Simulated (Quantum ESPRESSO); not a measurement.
Ra:

```xyz
1
Lattice="-2.5740 2.5740 2.5740 2.5740 -2.5740 2.5740 2.5740 2.5740 -2.5740" Properties=species:S:1:pos:R:3 pbc="T T T"
Ra    0.0000    0.0000    0.0000
```

| Property | Result |
| --- | --- |
| Program | Quantum ESPRESSO 7.5 |
| Task | single point |
| Functional | PBE |
| Potentials or basis | SSSP 1.3 efficiency PBE |
| Cutoff | 1075 eV |
| Density cutoff | 8599 eV |
| k mesh | 7 × 7 × 7 |
| Occupations | fermi-dirac, width 0.05 eV |
| Spin | no spin polarisation |

On this cell: pressure -0.2 GPa; band gap on the k mesh none (metal or under the smearing width).

The same run follows on a disturbed copy (cell strained at random at fixed volume):

```
CELL_PARAMETERS angstrom
-2.52401 2.47124 2.60394
2.57236 -2.45594 2.63699
2.61616 2.54809 -2.58864
ATOMIC_POSITIONS crystal
Ra 0.00640 0.01041 0.02035
```

**Question.** What does the disturbed cell give?

**Answer.** The energy (extrapolated to zero smearing) moves by +4.1 meV/atom; pressure -0.2 GPa; band gap on the k mesh none (metal or under the smearing width).

Stress tensor (GPa, compression positive):
```
-0.21 -0.39 -0.23
-0.39 -0.15 -0.05
-0.23 -0.05 -0.19
```

Caveats: spin-orbit coupling is left out, which moves the levels of the heavy elements.

Time and hardware: of two timed runs behind this (PBE single point), the shorter took 51 s of wall time and the longer 3.7 min, on 2 MPI ranks of AMD EPYC 7571. Launch command: `OMP_NUM_THREADS=1 mpirun -n 2 pw.x -nk 2 -in pw.in > pw.out`. The hosts were shared with other jobs, which can slow a run.
